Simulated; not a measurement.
## NbN: the change of pressure and energy less free atoms with volume scale

All results are calculated. Periodic Kohn-Sham DFT of a crystal at fixed atoms, scaled to volume_scale times the given cell; pressure positive in compression, energy less spherical unpolarised free atoms, largest_vzz the field gradient of largest size among the nuclei.

The cell before it is scaled or strained (space group P6_3/mmc, No. 194):
```
CELL_PARAMETERS angstrom
2.96700 0.00000 0.00000
-1.48350 2.56950 0.00000
0.00000 0.00000 5.53800
ATOMIC_POSITIONS crystal
Nb 0.33333 0.66667 0.25000
Nb 0.66667 0.33333 0.75000
N 0.00000 0.00000 0.00000
N 0.00000 0.00000 0.50000
```

Settings of every row: method all-electron LAPW; functional PBE; relativity scalar; k mesh 14x14x7; filling fermi-dirac; smearing width 0.05 eV; basis error target 0.5 meV/atom; nucleus gaussian.

Atom start moment: 0 on all atoms.

| row | volume scale | V (Å³/atom) | pressure (GPa) | energy less free atoms (eV/atom) |
| --- | --- | --- | --- | --- |
| 1 | 0.94 | 9.922 | ? | ? |
| 2 | 0.96 | 10.133 | 20.501 | -10.3638 |
| 3 | 0.98 | 10.344 | 12.56 | -10.3855 |
| 4 | 0.99 | 10.449 | 8.894 | -10.3925 |
| 5 | 1 | 10.555 | 5.415 | -10.3972 |
| 6 | 1.01 | 10.661 | 2.115 | -10.3997 |
| 7 | 1.02 | 10.766 | -1.015 | -10.4001 |
| 8 | 1.04 | 10.977 | -6.801 | -10.3949 |
| 9 | 1.06 | 11.188 | -12.006 | -10.3824 |

Question: what pressure and energy less free atoms should row 1 give?

Worked fit of pressure. Take u = (V_r/V)^(2/3) − 1 with V_r = 10.608 Å³ an atom, which is twice the finite (Eulerian) strain; such expansions in the strain, on which the Birch-Murnaghan equation of state is built, carry the rest volume and the bulk modulus. The shown rows have u = 0.03101, 0.01694, 0.01012, 0.00334, -0.00332, -0.00981, -0.02254, -0.03487. Least squares give pressure = 3.7373 + 498.333 × u + 1350.94 × u² GPa; a straight line predicts inner rows, each left out in turn, worse (root mean square 0.44 against 0.017 GPa). The rows lie off it by 0.011, -0.007, -0.025, -0.002, 0.017, 0.006, 0.008, -0.009 (root mean square 0.013 GPa). The pressure vanishes at u = -0.0077, or V = 10.73 Å³ an atom, and there the bulk modulus at fixed shape and fractions is B = −V dP/dV = (2/3)(1 + u) dP/du = 316 GPa. Letting shape and atoms relax would as a rule lower it, by much in layered, chain or molecular crystals. The withheld row has u = 0.04558, so the fit gives 3.7373 + 498.333 × (0.04558) + 1350.94 × (0.04558)² = 29.258 GPa.

The calculation gave 29.327 GPa. The fit lies 0.069 GPa (0.17 % of the column's range) below it; its largest miss of a shown row is 0.025 GPa. This row lies beyond the range of the fit.

Worked fit of energy less free atoms. Take u = (V_r/V)^(2/3) − 1 with V_r = 10.608 Å³ an atom, which is twice the finite (Eulerian) strain; such expansions in the strain, on which the Birch-Murnaghan equation of state is built, carry the rest volume and the bulk modulus. The shown rows have u = 0.03101, 0.01694, 0.01012, 0.00334, -0.00332, -0.00981, -0.02254, -0.03487. Least squares give energy less free atoms = −10.39875 + 0.3752 × u + 24.216 × u² eV/atom; a straight line predicts inner rows, each left out in turn, worse (root mean square 0.0079 against 3.8e-05 eV/atom). The rows lie off it by 0.0000, -0.0001, 0.0000, 0.0000, 0.0000, 0.0000, 0.0000, 0.0000. Its lowest point lies at u = -0.0077, or V = 10.73 Å³ an atom, and the curvature there gives the bulk modulus at fixed shape and fractions, B = (4/9)(1 + u)² E″(u)/V = 316 GPa. Letting shape and atoms relax would as a rule lower it, by much in layered, chain or molecular crystals. The withheld row has u = 0.04558, so the fit gives −10.39875 + 0.3752 × (0.04558) + 24.216 × (0.04558)² = -10.3313 eV/atom.

The calculation gave -10.3311 eV/atom. The fit lies 0.0002 eV/atom (0.29 % of the column's range) below it; its largest miss of a shown row is 0.0001 eV/atom. This row lies beyond the range of the fit.

Run times: 9 timed runs behind this (inputs of 4 atoms) took 37 s to 1.7 min of wall time each (median 69 s), on one thread of various Arm Neoverse and Intel Xeon processors. Launch command: `dft run input.yaml --threads 1 --pin off --max-ram 4096MiB --backend cpu --events-out ev --progress --plain --runs-dir out`. The hosts were shared, and the program was a development build.
